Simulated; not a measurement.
## BaAg2S2: reading a single point

```
Ba Ag S
1.0
     4.41476    0.00000    0.00000
    -2.20738    3.82329    0.00000
     0.00000    0.00000    7.24117
Ba Ag S
1 2 2
Direct
  0.00000 0.00000 0.00000
  0.33330 0.66670 0.62250
  0.66670 0.33330 0.37750
  0.33330 0.66670 0.25290
  0.66670 0.33330 0.74710
```

Level: PBE, no spin polarisation; 420 eV; 7×7×4 Γ-centred mesh; fermi-dirac occupations (width 0.1 eV); the program, fixed geometry.

**Question.** What is the formation energy?

**Answer.** -0.90 eV an atom against the elements' usual phases (free molecules for gases, crystals otherwise, with no correction for O₂ or N₂), so it is bound against them; other compounds may still compete. Relaxing would lower it.

**Question.** Metal or insulator? Give the gap.

**Answer.** The gap is 0.94 eV, direct at the points sampled.

**Question.** What does the stress say?

**Answer.** The pressure is -0.1 GPa (compression positive), so with the atoms held at these fractions the cell is close to zero pressure.

**Question.** Which element gives electrons and which takes them?

**Answer.** Bader charges in e: Ba +1.39, Ag +0.30, S -1.00. In the mean Ba gives up most and S takes most.

Origin: a database entry at a rescaled volume.

Cost: the run behind this (5 atoms in its input) took 44 s (wall time) on one thread (processor not recorded). The program was a development build.
